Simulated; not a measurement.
The system is CuPd (Skaergaardite).

```
Pd Cu
1.0
     2.98800    0.00000    0.00000
     0.00000    2.98800    0.00000
     0.00000    0.00000    2.98800
Pd Cu
1 1
Direct
  0.50000 0.50000 0.50000
  0.00000 0.00000 0.00000
```

| Quantity | Value |
| --- | --- |
| Program | unnamed code |
| Task | relaxation of cell and atoms |
| Functional | RPBE |
| Potentials or basis | built-in PAW |
| Cutoff | 420 eV (not typed: the program's choice for these potentials) |
| k mesh | 9 × 9 × 9 |
| Occupations | fermi-dirac, width 0.05 eV |
| Spin | no spin polarisation |

At the start: volume 13.34 Å³/atom.

**Question.** Where does the relaxation end?

**Answer.** It ends after 7 steps and the volume is 14.14 Å³/atom (+6.0 %); space group Pm-3m (No. 221, to 0.05 Å).

Step by step:
```tsv
step	energy change (eV)	largest force (eV/Å)	volume (Å³)
1	0.0000	0.0000	26.68
2	-0.0425	0.0000	28.14
3	-0.0428	0.0000	28.28
4	-0.0428	0.0000	28.30
5	-0.0437	0.0000	28.30
6	-0.0437	0.0000	28.29
7	-0.0437	0.0000	28.29
```

Final structure:
```
CELL_PARAMETERS angstrom
3.04699 0.00000 0.00000
0.00000 3.04699 0.00000
0.00000 0.00000 3.04699
ATOMIC_POSITIONS crystal
Pd 0.50000 0.50000 0.50000
Cu 0.00000 0.00000 0.00000
```

Caveat: the plane-wave basis is chosen anew once the cell has moved, so the energies of steps on either side of that aren't comparable; the PAW data sets come from PBE, with cores solved anew for the run's functional, which leaves a small shift of forces and pressure.

Run time: the RPBE cell relaxation behind this (2 atoms in its input) needed 6.5 s of wall time on 2 threads of Intel Xeon Platinum 8259CL (Skylake/Cascade Lake), with a peak memory of 0.38 GiB. The command was `dft run input.yaml --threads 2 --pin off --max-ram 5632MiB --backend cpu --events-out ev --progress --plain --runs-dir out`. The host was shared, so the time is rough. The program was a development build.
